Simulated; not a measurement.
# VS under several functionals and dispersion corrections (calculated)

Starting cell:

```
V S
1.0
     3.23007    0.00000    0.00000
    -1.61503    2.79732    0.00000
     0.00000    0.00000    6.18547
V S
2 2
Cartesian
  0.0000 0.0000 0.0000
  0.0000 0.0000 3.0927
  0.0000 1.8649 1.5464
  1.6150 0.9324 4.6391
```

Plane waves and PAW, scalar-relativistic (no spin–orbit coupling), 8×8×4 k-mesh. Spin-polarised, with starting moments of only 0.05 μB, left from an earlier run whose moments had collapsed. In the setting of the table the starting cell (space group P6_3/mmc) has 3.230 × 3.230 × 6.185 Å, angles 90.0 / 90.0 / 120.0°. Each functional was followed to zero pressure with shape and atoms relaxed, then fitted over four more volumes within ±4 % of it.

Question: Order the functionals by equilibrium volume, smallest first.
A. revPBE + D3(BJ)
B. r2SCAN + D3(BJ)-ATM
C. rPW86-PBE + rVV10
D. PBEsol
E. PBEsol + D3(BJ)

Answer: E (12.30 Å³/atom), A (12.42 Å³/atom), D (12.75 Å³/atom), B (13.07 Å³/atom), C (13.72 Å³/atom).

Question: What are the cells and stiffnesses?

Answer: 
| functional | V0 (Å³/atom) | cell | B0 (GPa) | B′ from the pressures | gap on the mesh | largest moment in an atom's sphere (μB) | cutoff (eV) |
| --- | --- | --- | --- | --- | --- | --- | --- |
| r2SCAN + D3(BJ)-ATM | 13.07 | 3.160 × 3.160 × 6.043 Å, angles 90.0 / 90.0 / 120.0° | 174 | 4.1 | zero (metallic on this mesh) | none | 500 |
| rPW86-PBE + rVV10 | 13.72 | 3.208 × 3.208 × 6.162 Å, angles 90.0 / 90.0 / 120.0° | 149 | 4.4 | zero (metallic on this mesh) | none | 420 |
| PBEsol + D3(BJ) | 12.30 | 3.072 × 3.072 × 6.018 Å, angles 90.0 / 90.0 / 120.0° | 201 | 4.4 | zero (metallic on this mesh) | none | 420 |
| revPBE + D3(BJ) | 12.42 | 3.082 × 3.082 × 6.038 Å, angles 90.0 / 90.0 / 120.0° | 190 | 4.5 | zero (metallic on this mesh) | none | 420 |
| PBEsol | 12.75 | 3.116 × 3.116 × 6.069 Å, angles 90.0 / 90.0 / 120.0° | 184 | 4.6 | zero (metallic on this mesh) | none | 420 |

The volumes span 11.6 %, from PBEsol + D3(BJ) to rPW86-PBE + rVV10, and the stiffness falls as the cell grows. All end without moments, so cell, stiffness and gap are those of the non-magnetic state; with so small a start a magnetic state isn't ruled out. Adding D3(BJ) to PBEsol pulls the cell in by 3.6 %.

Points behind the fit for r2SCAN + D3(BJ)-ATM:

```json
{"V (Å³/atom)": "12.541", "E − Emin (meV/atom)": "12.28", "P (GPa)": "7.76"}
{"V (Å³/atom)": "12.802", "E − Emin (meV/atom)": "3.01", "P (GPa)": "3.69"}
{"V (Å³/atom)": "13.063", "E − Emin (meV/atom)": "0.00", "P (GPa)": "0.03"}
{"V (Å³/atom)": "13.324", "E − Emin (meV/atom)": "2.71", "P (GPa)": "-3.30"}
{"V (Å³/atom)": "13.586", "E − Emin (meV/atom)": "10.56", "P (GPa)": "-6.28"}
```

Cost: 32 of the runs behind this (inputs of 4 atoms) needed 3 to 19 s of wall time each (median 6.6 s), on 4 threads of Arm Neoverse V1. Of these: PBE single point, 4 s; PBEsol fixed-volume relaxation (6 runs), 3.2 to 6.7 s each; PBE fixed-volume relaxation, 6.9 s. Launch command: `dft run input.yaml --threads 4 --pin off --max-ram 8192MiB --backend cpu --events-out ev --progress --plain --runs-dir out`. This isn't a like-for-like benchmark. The hosts were shared, so the times are rough. The program was a development build.
